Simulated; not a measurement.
The system is TiO2.

```
CELL_PARAMETERS angstrom
2.70603 -2.70666 0.00000
2.70603 2.70666 0.00000
-2.63353 0.00000 4.79664
ATOMIC_POSITIONS crystal
Ti 0.86589 0.13411 0.75000
Ti 0.13411 0.86589 0.25000
O 0.08876 0.33122 0.16715
O 0.91124 0.66878 0.83285
O 0.66878 0.91124 0.33285
O 0.33122 0.08876 0.66715
```

The cell is a database's computed one.

Base run:

| Property | Result |
| --- | --- |
| Program | unnamed code |
| Functional | r2SCAN |
| Potentials or basis | all-electron LAPW, scalar-relativistic |
| Cutoff | 384 eV |
| Density cutoff | 1534 eV |
| Basis error allowed | 0.002 eV/atom |
| k mesh | 8 × 8 × 6 |
| Occupations | fermi-dirac, width 0.05 eV |
| Spin | no spin polarisation |

Its results: band gap on the k mesh 2.44 eV, indirect (least direct gap 2.79 eV); pressure -6.5 GPa; largest force 0.230 eV/Å.

Q: The run is repeated on the same cell with these changes: functional from r2SCAN to LDA. What comes out?

A: Band gap on the k mesh 1.97 eV, indirect (least direct gap 2.32 eV); pressure -12.8 GPa; largest force 0.341 eV/Å.

r2SCAN gives the wider gap, since meta-GGAs in the generalised Kohn-Sham scheme recover part of the derivative discontinuity.

Not every run made on this cell is shown here.

Wall time of the runs with 6 atoms in the input: r2SCAN band structure, 59 s; LDA band structure, 61 s. They ran on 4 threads of Intel Xeon at 2.7 GHz. The times give a sense of scale, and aren't a controlled comparison. The hosts were shared with other jobs. The program was a development build.
